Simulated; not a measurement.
**NbCo₂: which magnetic state is lowest?**

Computed with DFT r2SCAN, scalar-relativistic, plane waves, PAW.

```
Nb Co
1.0
     0.00000    3.38700    3.38700
     3.38700    0.00000    3.38700
     3.38700    3.38700    0.00000
Nb Co
2 4
Cartesian
  3.3870 3.3870 3.3870
  5.0805 5.0805 5.0805
  0.8468 0.8468 0.8468
  0.8468 2.5402 2.5402
  2.5402 2.5402 0.8468
  2.5402 0.8468 2.5402
```

* plane-wave cutoff: 500 eV
* Γ-centred k-mesh: 10×10×10
* occupation rule: Gaussian smearing, 0.1 eV
* list of starting moments (μB, in atom order): 0 0 3 3 3 3
* check for lower electronic states after the SCF: off

All runs keep this geometry, which isn't relaxed for the lowest state (largest force there 0.000 eV/Å, pressure 0.3 GPa) and needn't be a stable compound; relaxing each order would shift the differences by some 30 meV/atom, going by the pressures and a bulk modulus of about 150 GPa. r2SCAN tends to overstate moments in metals, so a weak moment here may be absent in the real material. Site moments are spin moments in atom-centred spheres that scale with the neighbour distance. The states are those that the runs reached from these starts; a lower one can exist. No antiferromagnetic start is among these.

Q: Starts tried: no spin; ferromagnetic. Which state comes out lowest, and what are the moments?

A: The lowest state is ferromagnetic, reached from the start “ferromagnetic”, with site moments (μB) Nb +0.28 (×2), Co +1.59 (×4).

| start | ends | energy above lowest (meV/atom) | site moments (μB) | gap on mesh (eV) | P (GPa) |
| --- | --- | --- | --- | --- | --- |
| no spin | non-magnetic | 112 | none over 0.05 | metal | -10.3 |
| ferromagnetic | ferromagnetic | 0.00 | Nb +0.28 (×2), Co +1.59 (×4) | metal | 0.3 |

Cost: 2 runs of about 2.7 core-minutes in all, on Arm Neoverse V2 (shared hosts).